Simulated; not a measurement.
# Mg2Sn: single points about a listed cell, part 2 of 2

A set of self-consistent runs on Mg2Sn under further strains and shifts, swapped elements, to map its energy surface near the listed cell.

DFT PBE, scalar-relativistic, plane waves, PAW. The steps go on from the part before.

## 6. A distortion that keeps the symmetry

Against the listed cell: strain xx, yy, zz, yz, xz, xy = +2.8, +2.8, +2.8, +0.0, +0.0, +0.0 %.

The input, input.yaml:

```yaml
crystal:
  lattice:
    - [0.0, 3.474227385, 3.474227385]
    - [3.474227385, 0.0, 3.474227385]
    - [3.474227385, 3.474227385, 0.0]
  atoms:
    - { symbol: Mg, position: [0.25, 0.25, 0.25] }
    - { symbol: Mg, position: [0.75, 0.75, 0.75] }
    - { symbol: Sn, position: [0.0, 0.0, 0.0] }
basis:
  ecutwfc: 420
kpoints:
  mp_grid: { grid: [12, 12, 12] }
hamiltonian:
  xc: pbe
scf:
  occupations: { method: gaussian, width: 0.1 }
output:
  forces: true
  stress: true
  eigenvalues: true
```

Launch:

```sh
dft run input.yaml --threads 1 --pin off --max-ram 1331MiB --backend cpu --events-out ev --progress --plain --runs-dir out
```

Log:

```text
Warning: RAYON_NUM_THREADS=1 ignored (pool sized by the plan → 1); use --threads N
Engine: dft, x86_64-unknown-linux-gnu
Pseudopotentials: kind: paw
Pseudopotential: Mg, paw, valence charge 10, recommended cutoff 420 eV (normal), Mg.paw
Pseudopotential: Sn, paw, valence charge 14, recommended cutoff 420 eV (normal), Sn.paw
Functional definition: PBE
  parameter kappa = 0.804
  parameter beta = 0.06672455060314922
  exchange = pbe_x(kappa = kappa, mu = beta*pi^2/3)
  correlation = pbe_c(beta = beta)
Crystal: 3 atoms, lattice volume = 83.870 Å³
Basis set: ecut = 420 eV, 1639 PW (Γ), exchange–correlation on 72×72×72 points (8 copies of the dense FFT grid, shifted against one another)
Bands: 21, of which v1, the nominal top of the filled ones, is band 17 counted from 1 (16 counted from 0)
Symmetry: 48 space group operations
Space group: Fm-3m (ITA 225), of the structure as read, at distance tolerance 4.4e-5 Å
k-points: 72 of 1728
Non-local potential: Mg, projectors of the file, l = 0: 3, l = 1: 2, l = 2: 1
Non-local potential: Sn, projectors of the file, l = 0: 2, l = 1: 2, l = 2: 2, l = 3: 2
PAW form: soft (Blöchl's): semilocal exchange-correlation on the pseudo side does not see the compensation charge
PAW one-centre angular grid: Mg, 110 points (default); XC on 64 Gauss nodes
PAW one-centre angular grid: Sn, 590 points (default); XC on 64 Gauss nodes
Initial density: superposition of atomic densities (neutral atoms: chi_scale 0, normalization atom), corrected by the library's trained network
Initial wavefunctions: pseudopotential atomic-orbital guess
Functional: x = pbe(κ = 0.804, μ = 0.2195149727645171), c = pbe(β = 0.06672455060314922)
SCF iter   1: F=—  HF=-9872.365207 eV  |F-HF|=—  |Δ(HF+E_count)|=         —  Δρ=2.56e-3  dr2=1.36e-2  ethr=1.77e-3  ⟨swp⟩=6.1  Hψ=7362  notcnv=0
preconditioner: auto → Kerker (q_TF=auto, 2.347 Å⁻¹)  [metal: Δε(μ)=0.111 eV  Ē_g=6.398 eV  σ=0.100 eV  W_gap=0.46  n_scr=14 (ndim 8)  ℏωp=11.5 eV  f_vac=0.045  D(μ)=0.42/eV (n_scr^D=0)]
SCF iter   2: F=—  HF=-9872.363117 eV  |F-HF|=—  |Δ(HF+E_count)|=   2.09e-3  Δρ=1.84e-3  dr2=7.32e-3  ethr=4.00e-5  ⟨swp⟩=1.6  Hψ=2317  notcnv=0
SCF iter   3: F=—  HF=-9872.361384 eV  |F-HF|=—  |Δ(HF+E_count)|=   1.73e-3  Δρ=5.20e-4  dr2=2.75e-4  ethr=2.15e-5  ⟨swp⟩=2.0  Hψ=1799  notcnv=0
SCF iter   4: F=—  HF=-9872.361349 eV  |F-HF|=—  |Δ(HF+E_count)|=   3.54e-5  Δρ=2.76e-4  dr2=1.20e-4  ethr=8.10e-7  ⟨swp⟩=2.0  Hψ=1891  notcnv=0
SCF iter   5: F=—  HF=-9872.361457 eV  |F-HF|=—  |Δ(HF+E_count)|=   1.08e-4  Δρ=1.33e-4  dr2=2.73e-5  ethr=3.53e-7  ⟨swp⟩=2.0  Hψ=2159  notcnv=0
SCF iter   6: F=—  HF=-9872.361487 eV  |F-HF|=—  |Δ(HF+E_count)|=   2.99e-5  Δρ=3.81e-5  dr2=1.69e-6  ethr=8.02e-8  ⟨swp⟩=3.0  Hψ=2740  notcnv=0
SCF iter   7: F=—  HF=-9872.361489 eV  |F-HF|=—  |Δ(HF+E_count)|=   2.35e-6  Δρ=1.75e-5  dr2=2.48e-7  ethr=4.98e-9  ⟨swp⟩=2.0  Hψ=2738  notcnv=0
SCF iter   8: F=-9872.361489 eV  HF=-9872.361489 eV  |F-HF|=4.31e-9  |Δ(HF+E_count)|=   8.24e-8  Δρ=3.48e-6  dr2=1.34e-8  ethr=2.94e-10  ⟨swp⟩=6.3  Hψ=6585  notcnv=0
SCF 1 converged in 8 iterations: F = -9872.361489 eV  dr2 = 1.34e-8
SCF converged after 8 iterations
Free energy (F): -9872.361489 eV
Harris-Foulkes:  -9872.361489 eV  (|F-HF|=4.31e-9)
Internal energy: -9872.359569 eV  (E = F + TS)
E sigma→0 (E₀):  -9872.360529 eV
Entropy (-TS):   -0.001920 eV (-0.640 meV/atom)
Fermi energy:    6.189753 eV
--- Per-component energies (eV) ---
  E_band       = -853.864445
  E_kinetic    = 336.804277
  E_local      = -4501.898157  (includes V_loc(G=0)·N_el)
  E_nonlocal   = 159.021913
  E_hartree    = 1868.736293
  E_xc         = -438.586948
  E_vxc        = -168.580904  (∫ρ·V_xc dr)
  E_paw        = -4723.988757  (= ΣΔE_a)
  E_vpaw       = -416.690014  (= ΣTr[D̂ρ^β])
  E_aug_tail   = -0.000007  (compensation charges beyond the density's cutoff)
  E_ewald      = -2572.448184
  E_smearing   = -0.001920  (= −TS)
  E_closure    = -0.000000  (closes the sum)
  Σ components = -9872.361489   (vs F -9872.361489, Δ=0.00e0)
--- Forces (eV/Å), atoms counted from 1 ---
  atom   1  Mg     0.00000000    -0.00000000    -0.00000000
  atom   2  Mg     0.00000000     0.00000000    -0.00000000
  atom   3  Sn    -0.00000000    -0.00000000     0.00000000
  max |Σ_I F_I| component: 5.55e-17 eV/Å
--- Stress (GPa, compression-positive) ---
       -2.061312      -0.000000      -0.000000
       -0.000000      -2.061312      -0.000000
        0.000000      -0.000000      -2.061312
  P = ⅓ Tr σ = -2.0613 GPa (-20.613 kbar)
--- Band table (eV; the first three rows and the last of 72) ---
  k-point 0: bands = ["-70.4052", "-70.4045", "-37.1610", "-37.1610", "-37.1610", "-37.1561", "-37.1561", "-37.1561", "-14.6928", "-14.6928", "-14.6928", "-14.6629", "-14.6629", "-2.4845", "6.2598", "6.2598", "6.2598", "7.2290", "8.2975", "8.2975", "8.2975"]
  k-point 1: bands = ["-70.4052", "-70.4045", "-37.1610", "-37.1610", "-37.1610", "-37.1562", "-37.1562", "-37.1562", "-14.6928", "-14.6926", "-14.6926", "-14.6629", "-14.6629", "-2.4326", "5.5224", "6.1721", "6.1721", "7.5502", "8.4340", "8.4340", "8.4457"]
  k-point 2: bands = ["-70.4052", "-70.4045", "-37.1607", "-37.1607", "-37.1607", "-37.1565", "-37.1564", "-37.1564", "-14.6927", "-14.6922", "-14.6922", "-14.6628", "-14.6628", "-2.2807", "4.4530", "5.9776", "5.9776", "7.3384", "8.7011", "8.7011", "9.2756"]
  k-point 71: bands = ["-70.4049", "-70.4049", "-37.1619", "-37.1618", "-37.1586", "-37.1586", "-37.1555", "-37.1554", "-14.6918", "-14.6918", "-14.6882", "-14.6634", "-14.6616", "-0.8790", "2.6598", "2.6598", "3.7654", "8.8726", "9.0007", "9.0007", "9.3344"]
```

It took 14 s on 1 thread of an x86-64 CPU, shared host; peak memory 0.43 GiB.

## 7. Variant: occupations.method tetrahedron, width left out

input.yaml, as its differences from that of step 6:

```diff
@@ -16,6 +16,6 @@
 scf:
-  occupations: { method: gaussian, width: 0.1 }
+  occupations: { method: tetrahedron }
 output:
   forces: true
+  eigenvalues: true
   stress: true
-  eigenvalues: true
```

Launch:

```sh
dft run input.yaml --threads 1 --pin off --max-ram 1331MiB --backend cpu --events-out ev --progress --plain --runs-dir out
```

Log:

```text
Warning: output.forces, output.stress, relax.cell or npt_langevin: where a Kohn–Sham band that disperses or a degenerate level is filled in part under the method tetrahedron, the forces or the stress that this run publishes need not agree with its energy (scf.occupations.method in the input reference, under Limitations); prefer a smearing scheme for the forces or the stress
Warning: RAYON_NUM_THREADS=1 ignored (pool sized by the plan → 1); use --threads N
Engine: dft, x86_64-unknown-linux-gnu
Pseudopotentials: kind: paw
Pseudopotential: Mg, paw, valence charge 10, recommended cutoff 420 eV (normal), Mg.paw
Pseudopotential: Sn, paw, valence charge 14, recommended cutoff 420 eV (normal), Sn.paw
Functional definition: PBE
  parameter kappa = 0.804
  parameter beta = 0.06672455060314922
  exchange = pbe_x(kappa = kappa, mu = beta*pi^2/3)
  correlation = pbe_c(beta = beta)
Crystal: 3 atoms, lattice volume = 83.870 Å³
Basis set: ecut = 420 eV, 1639 PW (Γ), exchange–correlation on 72×72×72 points (8 copies of the dense FFT grid, shifted against one another)
Bands: 21, of which v1, the nominal top of the filled ones, is band 17 counted from 1 (16 counted from 0)
Symmetry: 48 space group operations
Space group: Fm-3m (ITA 225), of the structure as read, at distance tolerance 4.4e-5 Å
k-points: 72 of 1728
Non-local potential: Mg, projectors of the file, l = 0: 3, l = 1: 2, l = 2: 1
Non-local potential: Sn, projectors of the file, l = 0: 2, l = 1: 2, l = 2: 2, l = 3: 2
PAW form: soft (Blöchl's): semilocal exchange-correlation on the pseudo side does not see the compensation charge
PAW one-centre angular grid: Mg, 110 points (default); XC on 64 Gauss nodes
PAW one-centre angular grid: Sn, 590 points (default); XC on 64 Gauss nodes
Initial density: superposition of atomic densities (neutral atoms: chi_scale 0, normalization atom), corrected by the library's trained network
Initial wavefunctions: pseudopotential atomic-orbital guess
Functional: x = pbe(κ = 0.804, μ = 0.2195149727645171), c = pbe(β = 0.06672455060314922)
SCF iter   1: F=—  HF=-9872.364442 eV  |F-HF|=—  |Δ(HF+E_count)|=         —  Δρ=2.36e-3  dr2=1.13e-2  ethr=1.77e-3  ⟨swp⟩=6.4  Hψ=7564  notcnv=0
preconditioner: auto → Kerker (q_TF=auto, 2.347 Å⁻¹)  [metal: no gap  n_scr=14 (ndim 8)  ℏωp=11.5 eV  f_vac=0.045]
SCF iter   2: F=—  HF=-9872.362539 eV  |F-HF|=—  |Δ(HF+E_count)|=   1.90e-3  Δρ=1.71e-3  dr2=6.24e-3  ethr=3.32e-5  ⟨swp⟩=2.1  Hψ=2677  notcnv=0
SCF iter   3: F=—  HF=-9872.360696 eV  |F-HF|=—  |Δ(HF+E_count)|=   1.84e-3  Δρ=5.25e-4  dr2=2.80e-4  ethr=1.83e-5  ⟨swp⟩=3.0  Hψ=2320  notcnv=0
SCF iter   4: F=—  HF=-9872.360621 eV  |F-HF|=—  |Δ(HF+E_count)|=   7.44e-5  Δρ=2.83e-4  dr2=1.18e-4  ethr=8.24e-7  ⟨swp⟩=2.0  Hψ=2450  notcnv=0
SCF iter   5: F=—  HF=-9872.360737 eV  |F-HF|=—  |Δ(HF+E_count)|=   1.16e-4  Δρ=1.43e-4  dr2=2.78e-5  ethr=3.48e-7  ⟨swp⟩=2.9  Hψ=2538  notcnv=0
SCF iter   6: F=—  HF=-9872.360759 eV  |F-HF|=—  |Δ(HF+E_count)|=   2.23e-5  Δρ=4.12e-5  dr2=1.82e-6  ethr=8.18e-8  ⟨swp⟩=3.2  Hψ=2982  notcnv=0
SCF iter   7: F=—  HF=-9872.360762 eV  |F-HF|=—  |Δ(HF+E_count)|=   3.01e-6  Δρ=2.13e-5  dr2=3.85e-7  ethr=5.35e-9  ⟨swp⟩=3.1  Hψ=3200  notcnv=0
SCF iter   8: F=-9872.360765 eV  HF=-9872.360765 eV  |F-HF|=5.77e-10  |Δ(HF+E_count)|=   3.06e-6  Δρ=3.46e-6  dr2=1.39e-8  ethr=2.94e-10  ⟨swp⟩=5.2  Hψ=5206  notcnv=0
SCF 1 converged in 8 iterations: F = -9872.360765 eV  dr2 = 1.39e-8
SCF converged after 8 iterations
Stability not checked: this state was not tested for a lower state beside it, because cold or Methfessel-Paxton smearing, or corrected tetrahedra, fill the levels in a way that the test cannot read (fill_not_monotonic; see scf.lower_state_search)
Free energy (F): -9872.360765 eV
Harris-Foulkes:  -9872.360765 eV  (|F-HF|=5.77e-10)
Internal energy: -9872.360749 eV  (E = F + TS)
E sigma→0 (E₀):  -9872.360765 eV
Entropy (-TS):   -0.000017 eV (-0.006 meV/atom)
Fermi energy:    6.164891 eV
--- Per-component energies (eV) ---
  E_band       = -853.877788
  E_kinetic    = 336.827306
  E_local      = -4501.886213  (includes V_loc(G=0)·N_el)
  E_nonlocal   = 158.998860
  E_hartree    = 1868.740672
  E_xc         = -438.590354
  E_vxc        = -168.587040  (∫ρ·V_xc dr)
  E_paw        = -4724.002828  (= ΣΔE_a)
  E_vpaw       = -416.718293  (= ΣTr[D̂ρ^β])
  E_aug_tail   = -0.000007  (compensation charges beyond the density's cutoff)
  E_ewald      = -2572.448184
  E_smearing   = -0.000017  (= −TS)
  E_closure    = -0.000000  (closes the sum)
  Σ components = -9872.360765   (vs F -9872.360765, Δ=0.00e0)
--- Forces (eV/Å), atoms counted from 1 ---
  atom   1  Mg    -0.00000000    -0.00000000    -0.00000000
  atom   2  Mg    -0.00000000     0.00000000     0.00000000
  atom   3  Sn    -0.00000000     0.00000000    -0.00000000
  max |Σ_I F_I| component: 8.33e-17 eV/Å
--- Stress (GPa, compression-positive) ---
       -2.096412       0.000000       0.000000
       -0.000000      -2.096412       0.000000
       -0.000000       0.000000      -2.096412
  P = ⅓ Tr σ = -2.0964 GPa (-20.964 kbar)
--- Band table (eV; the first three rows and the last of 72) ---
  k-point 0: bands = ["-70.4152", "-70.4145", "-37.1710", "-37.1710", "-37.1710", "-37.1660", "-37.1660", "-37.1660", "-14.6805", "-14.6805", "-14.6805", "-14.6505", "-14.6505", "-2.4804", "6.2642", "6.2642", "6.2642", "7.2324", "8.2972", "8.2972", "8.2972"]
  k-point 1: bands = ["-70.4152", "-70.4145", "-37.1709", "-37.1709", "-37.1709", "-37.1661", "-37.1661", "-37.1661", "-14.6805", "-14.6804", "-14.6804", "-14.6505", "-14.6505", "-2.4285", "5.5261", "6.1763", "6.1763", "7.5526", "8.4339", "8.4339", "8.4467"]
  k-point 2: bands = ["-70.4152", "-70.4145", "-37.1706", "-37.1706", "-37.1706", "-37.1664", "-37.1664", "-37.1664", "-14.6805", "-14.6800", "-14.6800", "-14.6504", "-14.6504", "-2.2764", "4.4560", "5.9815", "5.9815", "7.3394", "8.7012", "8.7012", "9.2779"]
  k-point 71: bands = ["-70.4148", "-70.4148", "-37.1718", "-37.1717", "-37.1685", "-37.1685", "-37.1654", "-37.1653", "-14.6795", "-14.6795", "-14.6759", "-14.6510", "-14.6492", "-0.8725", "2.6609", "2.6609", "3.7670", "8.8745", "9.0010", "9.0010", "9.3349"]
```

Run time: 15 s. Hardware: 1 thread of an x86-64 CPU, shared host; peak memory 0.43 GiB.

| run | ending | energy change | pressure (GPa) | gap (eV) | force (eV/Å) | cycles | time |
| --- | --- | --- | --- | --- | --- | --- | --- |
| step 6 | converged | 0 | -2.1 | 0.00 | 0.00 | 8 | 14 s |
| variant | converged | -0.1 meV/atom (σ→0) | -2.1 | 0.00 | 0.00 | 8 | 15 s |

Changing the smearing leaves the energy as it was (-0.1 meV/atom).

## 8. A change within a subgroup

The change: strain xx, yy, zz, yz, xz, xy = +2.1, -1.4, +1.1, +0.0, +0.8, +0.1 %; atoms moved by 0.03 Å root mean square, at most 0.04 Å.

The input, input.yaml:

```yaml
crystal:
  lattice:
    - [0.032274225, 3.33036207, 3.414139875]
    - [3.479093865, 0.00250083, 3.44391327]
    - [3.45405177, 3.33509337, 0.027542925]
  atoms:
    - { symbol: Mg, position: [0.2436247966, 0.2517502589, 0.2472880604] }
    - { symbol: Mg, position: [0.749409676, 0.7478354786, 0.7515727179] }
    - { symbol: Sn, position: [0.0069655274, 0.0004142625, 0.0011392218] }
basis:
  ecutwfc: 420
kpoints:
  mp_grid: { grid: [10, 10, 10] }
hamiltonian:
  xc: pbe
scf:
  occupations: { method: gaussian, width: 0.1 }
output:
  forces: true
  stress: true
  eigenvalues: true
```

Launch:

```sh
dft run input.yaml --threads 1 --pin off --max-ram 1331MiB --backend cpu --events-out ev --progress --plain --runs-dir out
```

Log:

```text
Warning: RAYON_NUM_THREADS=1 ignored (pool sized by the plan → 1); use --threads N
Engine: dft, x86_64-unknown-linux-gnu
Pseudopotentials: kind: paw
Pseudopotential: Mg, paw, valence charge 10, recommended cutoff 420 eV (normal), Mg.paw
Pseudopotential: Sn, paw, valence charge 14, recommended cutoff 420 eV (normal), Sn.paw
Functional definition: PBE
  parameter kappa = 0.804
  parameter beta = 0.06672455060314922
  exchange = pbe_x(kappa = kappa, mu = beta*pi^2/3)
  correlation = pbe_c(beta = beta)
Crystal: 3 atoms, lattice volume = 78.511 Å³
Basis set: ecut = 420 eV, 1509 PW (Γ), exchange–correlation on 64×72×72 points (8 copies of the dense FFT grid, shifted against one another)
Bands: 21, of which v1, the nominal top of the filled ones, is band 17 counted from 1 (16 counted from 0)
Symmetry: 1 space group operations
Space group: P1 (ITA 1), of the structure as read, at distance tolerance 4.3e-5 Å
k-points: 504 of 1000 (time reversal used)
Non-local potential: Mg, projectors of the file, l = 0: 3, l = 1: 2, l = 2: 1
Non-local potential: Sn, projectors of the file, l = 0: 2, l = 1: 2, l = 2: 2, l = 3: 2
PAW form: soft (Blöchl's): semilocal exchange-correlation on the pseudo side does not see the compensation charge
PAW one-centre angular grid: Mg, 110 points (default); XC on 64 Gauss nodes
PAW one-centre angular grid: Sn, 590 points (default); XC on 64 Gauss nodes
Initial density: superposition of atomic densities (neutral atoms: chi_scale 0, normalization atom), corrected by the library's trained network
Initial wavefunctions: pseudopotential atomic-orbital guess
Functional: x = pbe(κ = 0.804, μ = 0.2195149727645171), c = pbe(β = 0.06672455060314922)
SCF iter   1: F=—  HF=-9872.380981 eV  |F-HF|=—  |Δ(HF+E_count)|=         —  Δρ=3.18e-3  dr2=1.93e-2  ethr=1.77e-3  ⟨swp⟩=6.1  Hψ=52068  notcnv=0
preconditioner: auto → Kerker (q_TF=auto, 2.373 Å⁻¹)  [metal: Δε(μ)=0.001 eV  Ē_g=6.655 eV  σ=0.100 eV  W_gap=0.01  n_scr=14 (ndim 8)  ℏωp=11.9 eV  f_vac=0.042  D(μ)=0.39/eV (n_scr^D=0)]
SCF iter   2: F=—  HF=-9872.378083 eV  |F-HF|=—  |Δ(HF+E_count)|=   2.90e-3  Δρ=2.30e-3  dr2=1.06e-2  ethr=5.69e-5  ⟨swp⟩=1.1  Hψ=14691  notcnv=0
SCF iter   3: F=—  HF=-9872.375690 eV  |F-HF|=—  |Δ(HF+E_count)|=   2.39e-3  Δρ=6.49e-4  dr2=4.94e-4  ethr=3.13e-5  ⟨swp⟩=2.0  Hψ=12591  notcnv=0
SCF iter   4: F=—  HF=-9872.375674 eV  |F-HF|=—  |Δ(HF+E_count)|=   1.53e-5  Δρ=3.62e-4  dr2=2.00e-4  ethr=1.45e-6  ⟨swp⟩=2.0  Hψ=13172  notcnv=0
SCF iter   5: F=—  HF=-9872.375863 eV  |F-HF|=—  |Δ(HF+E_count)|=   1.89e-4  Δρ=1.67e-4  dr2=3.66e-5  ethr=5.88e-7  ⟨swp⟩=2.5  Hψ=15122  notcnv=0
SCF iter   6: F=—  HF=-9872.375901 eV  |F-HF|=—  |Δ(HF+E_count)|=   3.72e-5  Δρ=4.61e-5  dr2=2.02e-6  ethr=1.08e-7  ⟨swp⟩=3.0  Hψ=19170  notcnv=0
SCF iter   7: F=—  HF=-9872.375903 eV  |F-HF|=—  |Δ(HF+E_count)|=   2.20e-6  Δρ=2.11e-5  dr2=3.27e-7  ethr=5.96e-9  ⟨swp⟩=2.0  Hψ=19175  notcnv=0
SCF iter   8: F=-9872.375903 eV  HF=-9872.375903 eV  |F-HF|=8.22e-10  |Δ(HF+E_count)|=   9.10e-8  Δρ=4.21e-6  dr2=1.83e-8  ethr=2.94e-10  ⟨swp⟩=6.4  Hψ=45550  notcnv=0
SCF 1 converged in 8 iterations: F = -9872.375903 eV  dr2 = 1.83e-8
SCF converged after 8 iterations
Free energy (F): -9872.375903 eV
Harris-Foulkes:  -9872.375903 eV  (|F-HF|=8.22e-10)
Internal energy: -9872.374172 eV  (E = F + TS)
E sigma→0 (E₀):  -9872.375037 eV
Entropy (-TS):   -0.001731 eV (-0.577 meV/atom)
Fermi energy:    6.826704 eV
--- Per-component energies (eV) ---
  E_band       = -832.229308
  E_kinetic    = 338.619784
  E_local      = -4410.554657  (includes V_loc(G=0)·N_el)
  E_nonlocal   = 159.072585
  E_hartree    = 1833.294663
  E_xc         = -439.549421
  E_vxc        = -169.889132  (∫ρ·V_xc dr)
  E_paw        = -4723.729141  (= ΣΔE_a)
  E_vpaw       = -416.073032  (= ΣTr[D̂ρ^β])
  E_aug_tail   = -0.000005  (compensation charges beyond the density's cutoff)
  E_ewald      = -2629.527979
  E_smearing   = -0.001731  (= −TS)
  E_closure    = 0.000000  (closes the sum)
  Σ components = -9872.375903   (vs F -9872.375903, Δ=0.00e0)
--- Forces (eV/Å), atoms counted from 1 ---
  atom   1  Mg     0.03129501     0.12083800     0.09203754
  atom   2  Mg     0.00089249     0.05517414     0.07403880
  atom   3  Sn    -0.03218627    -0.17601190    -0.16607576
  max |Σ_I F_I| component: 1.23e-6 eV/Å
--- Stress (GPa, compression-positive) ---
       -0.266450      -0.039150      -0.376618
       -0.039150       1.248432       0.078586
       -0.376618       0.078586       0.213616
  P = ⅓ Tr σ = 0.3985 GPa (3.985 kbar)
--- Band table (eV; the first three rows and the last of 504) ---
  k-point 0: bands = ["-69.6826", "-69.6786", "-36.4409", "-36.4380", "-36.4366", "-36.4311", "-36.4305", "-36.4289", "-14.0936", "-14.0889", "-14.0866", "-14.0572", "-14.0500", "-2.1553", "6.7693", "6.9003", "6.9566", "8.1775", "8.9245", "8.9829", "9.1599"]
  k-point 1: bands = ["-69.6826", "-69.6786", "-36.4407", "-36.4379", "-36.4365", "-36.4312", "-36.4307", "-36.4290", "-14.0934", "-14.0887", "-14.0864", "-14.0572", "-14.0499", "-2.0744", "5.9734", "6.6429", "6.8186", "8.3467", "9.1708", "9.2293", "9.4858"]
  k-point 2: bands = ["-69.6826", "-69.6786", "-36.4402", "-36.4376", "-36.4362", "-36.4317", "-36.4311", "-36.4293", "-14.0929", "-14.0881", "-14.0859", "-14.0570", "-14.0498", "-1.8393", "4.6369", "6.3728", "6.5689", "7.9952", "9.4389", "9.5299", "10.6422"]
  k-point 503: bands = ["-69.6825", "-69.6786", "-36.4384", "-36.4366", "-36.4348", "-36.4340", "-36.4325", "-36.4299", "-14.0926", "-14.0867", "-14.0837", "-14.0562", "-14.0500", "-0.9342", "2.0911", "6.0169", "6.1670", "7.5394", "9.0668", "9.2301", "10.8657"]
```

It took 2.2 min on 1 thread of an x86-64 CPU, shared host; peak memory 0.97 GiB.

Sizes of the forces (eV/Å): Mg1 0.16, Mg2 0.09, Sn3 0.24.

## 9. All points side by side

What follows sums up all 2 parts.

```
step                                         case  energy (meV/atom)  pressure (GPa)  largest force (eV/Å)  gap on the mesh (eV)
   3  one element swapped, cell strained: Sn → Si                n/a            -4.8                  0.00                  0.24
   6         a distortion that keeps the symmetry               +0.0            -2.1                  0.00                  0.00
   8                   a change within a subgroup              -4.8*             0.4                  0.24                  0.00
```

Energies are counted from step 6, with the smearing taken to zero; a star marks another k mesh, which can shift energies by itself, so starred rows don't rank against the others. Other atoms or functionals have another zero of energy (n/a). A gap of 0.00 means none on the mesh at this level.

Among the distorted cells of the listed formula and level the largest force, 0.24 eV/Å, acts on Sn3 in step 8. The distorted cells of the listed formula and level show no gap on the mesh.
